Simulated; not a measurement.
**AgBr: relaxation of cell and atoms with PBEsol**

AgBr:

```
CELL_PARAMETERS angstrom
0.00000 2.87015 2.87015
2.87015 0.00000 2.87015
2.87015 2.87015 0.00000
ATOMIC_POSITIONS crystal
Ag 0.00000 0.00000 0.00000
Br 0.50000 0.50000 0.50000
```

```json
{
 "Program": "unnamed code",
 "Task": "relaxation of cell and atoms",
 "Functional": "PBEsol",
 "Potentials or basis": "all-electron LAPW, scalar-relativistic",
 "Basis error allowed": "0.001 eV/atom",
 "k mesh": "8 × 8 × 8",
 "Occupations": "fermi-dirac, width 0.05 eV",
 "Spin": "no spin polarisation",
 "Target pressure": "10 GPa"
}
```

```json
{
 "Relaxed volume": "19.98 Å³/atom",
 "Relaxed cell": "a = 3.838 Å, b = 3.838 Å, c = 3.838 Å, α = 60.00°, β = 60.00°, γ = 60.00°",
 "Space group after relaxing (to 0.05 Å)": "Fm-3m (No. 225)",
 "Energy change on relaxing (the enthalpy is what falls)": "+73.2 meV/atom",
 "Ionic steps": "5",
 "Pressure after relaxing": "10.0 GPa",
 "Band gap on the k mesh": "0.54 eV"
}
```

The path:
```csv
step,energy change (eV),largest force (eV/Å),volume (Å³)
1,0.0000,0.0000,47.29
2,0.1044,0.0000,40.70
3,0.1631,0.0000,39.70
4,0.1464,0.0000,39.96
5,0.1464,0.0000,39.96
```

Final structure:
```yaml
crystal:
  lattice:
    - [0.00000, 2.71356, 2.71356]
    - [2.71356, 0.00000, 2.71356]
    - [2.71356, 2.71356, 0.00000]
  atoms:
    - { symbol: Ag, position: [0.00000, 0.00000, 0.00000] }
    - { symbol: Br, position: [0.50000, 0.50000, 0.50000] }
```

It took 26 s on 1 thread of Intel(R) Xeon(R) Platinum 8375C CPU @ 2.90GHz (Ice Lake) (shared host), peak memory 0.36 GiB.

Caveat: the volume moved by over 15 %. PBEsol gaps usually lie below the measured ones, often by a third to a half.
